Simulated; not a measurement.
PbI₂ under strains and displacements

Computed with DFT PBEsol, scalar-relativistic, plane waves, PAW.

Cutoff 420 eV; k points 9×9×4 on the computed 3-atom cell (Γ-centred); Gaussian smearing, width 0.02 eV; no spin polarisation.

Reference cell:

```
CELL_PARAMETERS angstrom
4.55500 0.00000 0.00000
-2.27750 3.94475 0.00000
0.00000 0.00000 6.97700
ATOMIC_POSITIONS crystal
Pb 0.00000 0.00000 0.00000
I 0.33333 0.66667 0.26500
I 0.66667 0.33333 0.73500
```

Each variant moves atoms of this cell by the vectors given, if any (Å), and then applies a symmetric strain (tensor components, Cartesian axes). The reference cell isn't relaxed at this level. Energies are per atom at zero smearing, counted from the lowest variant. Pressure is positive in compression.

1. strain (xx yy zz yz xz xy, %) -3.57 -3.57 2.43 0.00 0.00 0.00; moves: I2 (0.000, 0.000, 0.073); I3 (0.000, 0.000, -0.073)
2. strain (xx yy zz yz xz xy, %) -2.22 -0.29 -1.33 1.00 0.00 0.00; moves: I2 (0.000, 0.001, 0.037); I3 (0.000, -0.001, -0.037)
3. strain (xx yy zz yz xz xy, %) 6.33 5.12 -3.27 1.15 1.99 1.05; moves: Pb1 (-0.036, -0.021, 0.003); I2 (0.016, 0.009, 0.002); I3 (0.021, 0.012, -0.005)

```json
{"result": "A", "ΔE (meV/atom)": "0.0", "P (GPa)": "0.77", "largest force (eV/Å)": "0.16", "gap on mesh (eV)": "2.02"}
{"result": "B", "ΔE (meV/atom)": "2.9", "P (GPa)": "0.42", "largest force (eV/Å)": "0.12", "gap on mesh (eV)": "2.11"}
{"result": "C", "ΔE (meV/atom)": "27.4", "P (GPa)": "-1.76", "largest force (eV/Å)": "0.29", "gap on mesh (eV)": "1.95"}
```

**Question.** Which variant gave which result?

**Answer.** A is 2, B is 1, C is 3.

Spin-orbit coupling is left out, which matters for the bands of heavy elements. An odd mesh misses points on the zone edge, so a gap read on it can be too wide. Each cell of PbI2 holds layers, and where no dispersion correction was added their binding is poorly described.

Time and hardware: 3 timed runs behind this (PBEsol single point; inputs of 3 atoms) needed 22 to 97 s of wall time each, on one thread (processor not recorded). Launch command: `dft run input.yaml --threads 1 --pin off --max-ram 1331MiB --backend cpu --events-out ev --progress --plain --runs-dir out`. The program was a development build.
